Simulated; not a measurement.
# BaNiS2 (P4/nmm): equation of state

An exercise on one series of results from a longer session: the logs are not shown, and one member is left open.

Method: DFT PBE, scalar-relativistic, plane waves, PAW.

Spin polarisation is switched off on purpose; where the compound carries moments, volume, stiffness and gap are then not the real material's.

**Starting point**

The structure is tetragonal, space group P4/nmm (No. 129). The conventional cell has a = 4.411 Å, b = 4.411 Å, c = 8.967 Å, α = 90.00°, β = 90.00°, γ = 90.00°. Around Ba (site symmetry 4mm) lie 9 S at 3.14 to 3.49 Å and 1 Ni at 3.48 Å. Ni (site symmetry 4mm) has 5 S at 2.31 to 2.34 Å as nearest neighbours. S (site symmetry -4m2) has 4 Ni at 2.34 Å as nearest neighbours. Around S (site symmetry 4mm) lie 1 Ni at 2.31 Å and 5 Ba at 3.14 to 3.18 Å.

Coordinates:

```cif
data_structure
_symmetry_space_group_name_H-M 'P4/nmm:1'
_symmetry_Int_Tables_number 129
_cell_length_a 4.4113
_cell_length_b 4.4113
_cell_length_c 8.9667
_cell_angle_alpha 90.000
_cell_angle_beta 90.000
_cell_angle_gamma 90.000
_cell_volume 174.49
loop_
_atom_site_label
_atom_site_type_symbol
_atom_site_symmetry_multiplicity
_atom_site_Wyckoff_symbol
_atom_site_fract_x
_atom_site_fract_y
_atom_site_fract_z
_atom_site_occupancy
Ba1 Ba 2 c 0.50000 0.00000 0.80235 1
Ni1 Ni 2 c 0.50000 0.00000 0.41438 1
S1 S 2 b 0.00000 0.00000 0.50000 1
S2 S 2 c 0.50000 0.00000 0.15701 1
```

An earlier run at PBE left this cell at 21.811 Å³/atom and 0.00 GPa (6×6×4 mesh).

Volume factors to run: 0.980, 1.020, 0.960, 1.040.

Set-up of the first run:

The input, input.yaml:

```yaml
crystal:
  lattice:
    - [4.3816532236, 0.0, 0.0]
    - [0.0, 4.3816532236, 0.0]
    - [0.0, 0.0, 8.9065618987]
  atoms:
    - { symbol: Ba, position: [0.5, 0.0, 0.8023512609] }
    - { symbol: Ba, position: [0.0, 0.5, 0.1976487391] }
    - { symbol: Ni, position: [0.5, 0.0, 0.4143824167] }
    - { symbol: Ni, position: [0.0, 0.5, 0.5856175833] }
    - { symbol: S, position: [0.0, 0.0, 0.5] }
    - { symbol: S, position: [0.5, 0.5, 0.5] }
    - { symbol: S, position: [0.5, 0.0, 0.1570135252] }
    - { symbol: S, position: [0.0, 0.5, 0.8429864748] }
basis:
  ecutwfc: 420
  ecutrho_ratio: 4
kpoints:
  mp_grid: { grid: [6, 6, 4] }
hamiltonian:
  xc: pbe
scf:
  occupations: { method: gaussian, width: 0.05 }
output:
  forces: true
  stress: true
  eigenvalues: true
relax:
  f_tol: 0.01
  max_steps: 40
  cell: { stress_tol: 0.1, fix: [volume] }
```

The run is started by

```console
$ dft run input.yaml --threads 2 --pin off --max-ram 5120MiB --backend cpu --events-out ev --progress --plain --runs-dir out
```

Among the steps run: At 0.980 of the relaxed volume; At 1.020 of the relaxed volume; Volume × 0.960; Scaling the volume by 1.040.

One table of the session follows, with a row left open; its other results are not shown here.

It belongs to the step «The fit». 

```
volume (Å³/atom)  energy (meV/atom)  pressure (GPa)
          20.938               6.96            2.67
          21.375                  ?               ?
          21.811               0.00            0.00
          22.247               1.56           -1.11
          22.683               5.95           -2.08
```

**Question.** Estimate the row for volume (Å³/atom) = 21.375.

Worked estimate for «energy (meV/atom)». A straight line through the neighbours (20.938, 6.96) and (21.811, 0.00) gives 6.96 + (0.00 − 6.96) × (21.375 − 20.938) / (21.811 − 20.938) = 3.48; a parabola fitted to 3 rows on both sides gives 1.79.

As computed: energy (meV/atom): 1.66; pressure (GPa): 1.25. In «energy (meV/atom)» the line misses by +1.82 and the parabola by +0.13.

Run times: 5 of the runs behind this (inputs of 8 atoms) needed 99 s to 3.3 min of wall time each (median 1.9 min), on 2 threads of Intel Xeon at 2.5 GHz (Skylake/Cascade Lake). The hosts were shared with other jobs. The program was a development build.
